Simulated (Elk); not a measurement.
**Cu: equation of state with LDA**

The system is Cu.

```
Cu
1.0
    -1.44279    1.44279    1.37608
     1.44279   -1.44279    1.37608
     1.44279    1.44279   -1.37608
Cu
1
Direct
  0.00000 0.00000 0.00000
```

This isn't the form of Cu at room conditions, which is fcc.

```
Program             : Elk 11.2.3 (patched build)
Task                : equation of state
Functional          : LDA
Potentials or basis : APW+lo converged
rgkmax              : 10
k mesh              : 13 × 13 × 13
Occupations         : fermi-dirac, width 0.05 eV
Spin                : no spin polarisation
Muffin-tin radii    : Cu 2.17 bohr
gmaxvr              : 20
lmaxapw             : 10
lmaxo               : 10
nrmtscf             : 1.5
nxlo                : 2
lorbcnd             : yes
nempty              : 8
epspot              : 1e-06
epsengy             : 1e-05
maxscl              : 120
tforce              : yes
```

```yaml
Equilibrium_volume: 10.93 Å³/atom
Bulk_modulus_at_fixed_shape_and_positions: 186 GPa
Pressure_derivative_of_the_bulk_modulus: 5.1
```

Energy against volume, from the lowest point:
```
volume (Å³/atom)  energy (meV/atom)
          10.771               1.05
          11.000               0.00
          11.229               4.32
          11.458              13.36
          11.687              26.55
          11.916              43.43
          12.146              63.47
```

All runs of the series together: 6.1 min on 2 threads of Arm Neoverse V2, on a shared host.

Caveat: the cell was scaled at fixed shape and fractional positions, which overstates the stiffness of a crystal with free parameters, most of all of layers and chains.
